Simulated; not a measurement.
input.yaml

```yaml
crystal:
  lattice:
    - [0.0, 2.7431, 2.7431]
    - [2.7431, 0.0, 2.7431]
    - [2.7431, 2.7431, 0.0]
  atoms:
    - { symbol: Yb, position: [0.0, 0.0, 0.0], spin: 1.0 }
hamiltonian:
  xc: revpbe
  pseudopotentials:
    kind: paw
    paw:
      Yb: "pseudopotentials/Yb.paw"
basis:
  ecutwfc: 420
  fft_grid_basis: typed
kpoints:
  mp_grid: { grid: [10, 10, 10], shift: [0, 0, 0] }
magnetization:
  spin_polarized: true
scf:
  occupations: { method: fermi_dirac, width: 0.05 }
relax:
  max_steps: 60
  f_tol: 0.01
  cell: {}
```

Output

```
Warning: where an SCF of this run starts from atoms to list the orders of its open shells, Yb (site 0, from 0) starts with 0.44 μB on its 4f shell and 0.44 μB on its 5d shell, in the place of the 1.00 μB that the deck gives it: its open shells can hold no more by Hund's first rule. To start from spheres of the given moment, type scf.initial_density.shell_occupations: []
Engine: dft, aarch64-unknown-linux-gnu
Pseudopotentials: kind: paw
Pseudopotential: Yb, paw, valence charge 24, recommended cutoff 420 eV (normal) 
Functional definition: revPBE
  parameter kappa = 1.245
  parameter beta = 0.06672455060314922
  exchange = pbe_x(kappa = kappa, mu = beta*pi^2/3)
  correlation = pbe_c(beta = beta)
Crystal: 1 atoms, lattice volume = 41.281 Å³
Basis set: ecut = 420 eV, 869 PW (Γ), exchange–correlation on 54×54×54 points (8 copies of the dense FFT grid, shifted against one another)
Bands: 17, of which v1, the nominal top of the filled ones, is band 12 counted from 1 (11 counted from 0)
Symmetry: 48 space group operations
Space group: Fm-3m (ITA 225), of the structure as read, at distance tolerance 3.5e-5 Å
Magnetic group: BNS 225.116 (UNI 1618), of the structure as read, at distance tolerance 3.5e-5 Å
k-points: 47 of 1000
Non-local potential: Yb, projectors of the file, l = 0: 3, l = 1: 2, l = 2: 2, l = 3: 3
PAW form: soft (Blöchl's): semilocal exchange-correlation on the pseudo side does not see the compensation charge
PAW frozen core: Yb, regenerated for the run's functional, and the local potential with it (the file was generated under x = pbe(κ = 0.804, μ = 0.2195149727645171), c = pbe(β = 0.06672455060314922))
PAW one-centre angular grid: Yb, 590 points (default); XC on 64 Gauss nodes
Initial density: superposition of atomic densities (chi_scale 0.1, normalization cell)
Starting moments: Σ|m| = 1 μB on 1 of 1 site
Initial wavefunctions: pseudopotential atomic-orbital guess
Functional: x = revpbe(κ = 1.245, μ = 0.2195149727645171), c = pbe(β = 0.06672455060314922)
iter 1 solved again at ethr=2.09e-4 eV; its pass at ethr=3.10e-3 eV (dr2=5.02e-2 eV) is discarded
SCF iter   1: F=—  HF=-13803.505211 eV  |F-HF|=—  |Δ(HF+E_count)|=         —  Δρ=2.46e-2 (↑2.46e-2 ↓2.25e-2)  dr2=5.05e-2  dr2_m=2.02e-1  M=0.354 μB ∫|m|=0.354 μB  β_m=0.30  ethr=2.09e-4  ⟨swp⟩=1.9  Hψ=11098  notcnv=0
Mixer restart at iter 1: flushing history
spin=Collinear: Kerker preconditioning applied to the charge; magnetization (m = ρ↑ − ρ↓) channel mixes plain (no charge-response kernel on spin).
SCF iter   2: F=—  HF=-13803.528715 eV  |F-HF|=—  |Δ(HF+E_count)|=   2.35e-2  Δρ=1.98e-2 (↑1.87e-2 ↓1.98e-2)  dr2=3.30e-2  dr2_m=1.34e-1  M=0.298 μB ∫|m|=0.298 μB  β_m=0.50  ethr=2.09e-4  ⟨swp⟩=1.5  Hψ=1717  notcnv=0
...
SCF iter   5: F=—  HF=-13803.695052 eV  |F-HF|=—  |Δ(HF+E_count)|=   3.91e-7  Δρ=6.22e-6 (↑6.11e-6 ↓6.22e-6)  dr2=1.20e-8  dr2_m=3.79e-12  M=-0.000 μB ∫|m|=0.000 μB  β_m=0.82  ethr=1.33e-9  ⟨swp⟩=2.6  Hψ=2765  notcnv=0
SCF iter   6: F=—  HF=-13803.695052 eV  |F-HF|=—  |Δ(HF+E_count)|=   5.25e-9  Δρ=9.91e-7 (↑9.83e-7 ↓9.91e-7)  dr2=3.09e-10  dr2_m=1.44e-12  M=-0.000 μB ∫|m|=0.000 μB  β_m=0.88  ethr=4.99e-11  ⟨swp⟩=2.1  Hψ=2745  notcnv=0
SCF iter   7: F=—  HF=-13803.695052 eV  |F-HF|=—  |Δ(HF+E_count)|=  3.22e-10  Δρ=2.85e-7 (↑2.85e-7 ↓2.20e-7)  dr2=1.01e-10  dr2_m=5.50e-13  M=-0.000 μB ∫|m|=0.000 μB  β_m=0.94  ethr=1.29e-12  ⟨swp⟩=2.5  Hψ=3022  notcnv=0
SCF iter   8: F=-13803.695052 eV  HF=-13803.695052 eV  |F-HF|=7.28e-12  |Δ(HF+E_count)|=  9.09e-12  Δρ=7.51e-8 (↑7.51e-8 ↓4.28e-8)  dr2=5.51e-12  dr2_m=1.27e-13  M=-0.000 μB ∫|m|=0.000 μB  ethr=1.00e-12  ⟨swp⟩=5.4  Hψ=8029  notcnv=0
the starting moments were not kept: the SCF closed with an absolute magnetisation of 1.9e-6 μB, where they sum to 1 μB in size (1 site). That is at most 0.1 of that sum. Measured as dr2_m measures the in/out step, that magnetisation stands 6.4e-13 eV from none, at or under the dr2_threshold of 1.0e-11 eV: it is no larger than a step whose dr2_m would equal this threshold.
SCF 5 converged in 8 iterations: F = -13803.695052 eV  dr2 = 5.51e-12
relax step   5: F+E_penalty+E_count = -13803.69505216 eV  Δ(F+E_penalty+E_count) = +7.897e-4 eV  max|allowed force component| = 0.000e0 eV/Å  Δτ_max = 0.0000 Å  P = -0.026 GPa  Ω = 37.870 Å³  stress off target by 2.58e-2 GPa  SCF on the basis re-selected at this cell (its energy is not comparable with the rows above)  (8 SCF iters)
basis re-selected at this cell: Δ(F+E_penalty+E_count) = +7.897e-4 eV, ΔP = -0.027 GPa vs the last step (what re-selecting the basis moved, of the pressure what is left beyond the Pulay correction that the steps carried, after the strain that the cell walked since its last selection, with what the two solves' SCF thresholds leave and, on support functions, any second-order correction that the steps lacked; it is no measure of the basis error at this ecutwfc). This SCF's stress stands 2.58e-2 GPa from its target on what of the cell is left free (relax.cell.stress_tol is 5.00e-2 GPa) and its largest allowed force component is 0.00e0 eV/Å (relax.f_tol is 1.00e-2 eV/Å): within both
SCF converged after 8 iterations
Magnetization: -0.0000 μB (12.0000 up, 12.0000 down)
Absolute magnetization: 0.0000 μB (∫|ρ↑−ρ↓|, with the PAW one-centre terms)
Spin contamination: 0.0000 ħ² per cell (⟨S²⟩ above its minimum at these occupations)
Per-site moments (μB) at R_I (Å): [(-2.9134316370259403e-7, 1.5548722065809588)]
Free energy (F): -13803.695052 eV
Harris-Foulkes:  -13803.695052 eV  (|F-HF|=7.28e-12)
Internal energy: -13803.682111 eV  (E = F + TS)
E sigma→0 (E₀):  -13803.688582 eV
Entropy (-TS):   -0.012941 eV (-12.941 meV/atom)
Fermi energy:    10.131073 eV
--- Per-component energies (eV) ---
  E_band       = -13.623678
  E_kinetic    = 352.540140
  E_local      = -6398.401416  (includes V_loc(G=0)·N_el)
  E_nonlocal   = 552.091474
  E_hartree    = 2783.761576
  E_xc         = -162.629188
  E_vxc        = -201.994534  (∫ρ·V_xc dr)
  E_paw        = -7364.091423  (= ΣΔE_a)
  E_vpaw       = 114.617259  (= ΣTr[D̂ρ^β])
  E_aug_tail   = 0.000003  (compensation charges beyond the density's cutoff)
  E_ewald      = -3566.849766
  E_core_change = -0.103513  (= ΣΔE_core)
  E_smearing   = -0.012941  (= −TS)
  E_closure    = -0.000000  (closes the sum)
  Σ components = -13803.695052   (vs F -13803.695052, Δ=0.00e0)
--- Forces (eV/Å), atoms counted from 1 ---
  atom   1  Yb     0.00000000     0.00000000    -0.00000000
  max |Σ_I F_I| component: 1.05e-30 eV/Å
--- Stress (GPa, compression-positive) ---
       -0.025814       0.000000       0.000000
        0.000000      -0.025814       0.000000
        0.000000       0.000000      -0.025814
  P = ⅓ Tr σ = -0.0258 GPa (-0.258 kbar)
--- Relaxed structure (4 steps of the walk, 4 accepted, 1 SCFs on fresh bases) ---
  F+E_penalty+E_count = -13803.69505216 eV   max|allowed force component| = 0.000e0 eV/Å   (the final SCF, on the basis selected at the relaxed cell)
  cell:  # Å, volume = 37.8702 Å³
    - [-3.302039915086063e-34, 2.665359227034876, 2.665359227034876]
    - [2.665359227034876, -4.593796356201751e-34, 2.665359227034876]
    - [2.665359227034876, 2.665359227034876, 2.561618674350244e-34]
  atoms:
    - { symbol: Yb, position: [0.0, 0.0, 0.0] }
```

Run time: a run of the revPBE relaxation behind this took 6.8 s of wall time on 4 threads (processor not recorded). The program was a development build.
